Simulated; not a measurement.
Crystal: TlNi2S2.

```
CELL_PARAMETERS angstrom
-1.89600 1.89600 6.38500
1.89600 -1.89600 6.38500
1.89600 1.89600 -6.38500
ATOMIC_POSITIONS crystal
Tl 0.00000 0.00000 0.00000
Ni 0.25000 0.75000 0.50000
Ni 0.75000 0.25000 0.50000
S 0.64000 0.64000 0.00000
S 0.36000 0.36000 0.00000
```

- Program: an electronic-structure code
- Task: relaxation of cell and atoms
- Functional: PBEsol
- Potentials or basis: built-in PAW
- Cutoff: 420 eV (not typed: the program's choice for these potentials)
- k mesh: 10 × 10 × 10
- Occupations: fermi-dirac, width 0.05 eV
- Spin: collinear spin, ferromagnetic start
- Starting moments: [0.0, 1.0, 1.0, 0.0, 0.0] μB

At the start: volume 18.36 Å³/atom.

Problem. Where does the relaxation end?

Solution. It ends after 7 steps and the volume is 17.34 Å³/atom (-5.5 %); space group I4/mmm (No. 139, to 0.05 Å); moment 0.00 μB per cell.

The path:
```csv
step,energy change (eV),largest force (eV/Å),volume (Å³)
1,0.0000,1.8443,91.81
2,-0.3620,1.2444,89.20
3,-0.4579,0.9182,84.94
4,-0.5384,0.0238,86.62
5,-0.5393,0.0184,86.70
6,-0.5400,0.0025,86.72
7,-0.5389,0.0023,86.72
```

Final structure:
```yaml
crystal:
  lattice:
    - [-1.85751, 1.85751, 6.28323]
    - [1.85751, -1.85751, 6.28323]
    - [1.85751, 1.85751, -6.28323]
  atoms:
    - { symbol: Tl, position: [0.00000, 0.00000, 0.00000] }
    - { symbol: Ni, position: [0.25000, 0.75000, 0.50000] }
    - { symbol: Ni, position: [0.75000, 0.25000, 0.50000] }
    - { symbol: S, position: [0.65368, 0.65368, 0.00000] }
    - { symbol: S, position: [0.34632, 0.34632, 0.00000] }
```

Caveat: the plane-wave basis is chosen anew once the cell has moved, so the energies of steps on either side of that aren't comparable; the PAW data sets come from PBE, with cores solved anew for the run's functional, which leaves a small shift of forces and pressure; the starting moments weren't kept.

Time and hardware: the PBEsol cell relaxation behind this (5 atoms in its input) took 3.1 min (wall time) on 2 threads of Arm Neoverse V2, with a peak memory of 0.75 GiB. Command: `dft run input.yaml --threads 2 --pin off --max-ram 5632MiB --backend cpu --events-out ev --progress --plain --runs-dir out`. The host was shared with other jobs. The program was a development build.
